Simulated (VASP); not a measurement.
Input of a VASP 6.6.1 run:

INCAR

```
SYSTEM = C
PREC = Accurate
ENCUT = 600
EDIFF = 1E-6
ISMEAR = 0
SIGMA = 0.03
LREAL = .FALSE.
LASPH = .TRUE.
NELM = 80
ALGO = Normal
ISIF = 3
LWAVE = .FALSE.
LCHARG = .FALSE.
GGA = PE
IBRION = 2
NSW = 90
EDIFFG = -0.01
LATTICE_CONSTRAINTS = .TRUE. .TRUE. .FALSE.
KPAR = 2
```

File KPOINTS:

```
Automatic mesh
0
G
  15 15 1
  0 0 0
```

The input POSCAR:

```
C
1.0
    2.4700000000      0.0000000000      0.0000000000
   -1.2350000000      2.1390827500      0.0000000000
    0.0000000000      0.0000000000     24.8239500000
C
6
Direct
    0.0000000000      0.0000000000      0.3625531000
    0.6666666700      0.3333333300      0.3639207300
    0.0000000000      0.0000000000      0.4993161800
    0.3333333300      0.6666666700      0.5006838200
    0.0000000000      0.0000000000      0.6360792700
    0.6666666700      0.3333333300      0.6374469000
```

Potentials or basis: VASP PAW PBE potentials, release 64 (C).

Command:

```console
$ cat potpaw_PBE.64/C/POTCAR > POTCAR
$ mpirun -np 2 vasp_std > vasp.out
```

Question: What does it give for the relaxed volume?

Answer: 21.81 Å³/atom.

Question: Predict the relaxed cell.

Answer: a = 2.467 Å, b = 2.467 Å, c = 24.824 Å, α = 90.00°, β = 90.00°, γ = 120.00°.

Question: Estimate the band gap on the k mesh.

Answer: None (metal or under the smearing width).

Question: Estimate the space group after relaxing (to 0.05 Å).

Answer: P-6m2 (No. 187).

Final structure:
```xyz
6
Lattice="2.4670 0.0000 0.0000 -1.2335 2.1365 0.0000 0.0000 0.0000 24.8239" Properties=species:S:1:pos:R:3 pbc="T T T"
C     0.0000    0.0000    8.5079
C     1.2335    0.7122    8.5078
C     0.0000    0.0000   12.4118
C     0.0000    1.4243   12.4120
C     0.0000    0.0000   16.3161
C     1.2335    0.7122   16.3162
```

Time and hardware: the PBE cell relaxation behind this (6 atoms in its input) took 12 min on 2 MPI ranks of Intel Xeon Platinum 8488C (Sapphire Rapids). The host was shared with other jobs, which can slow a run.
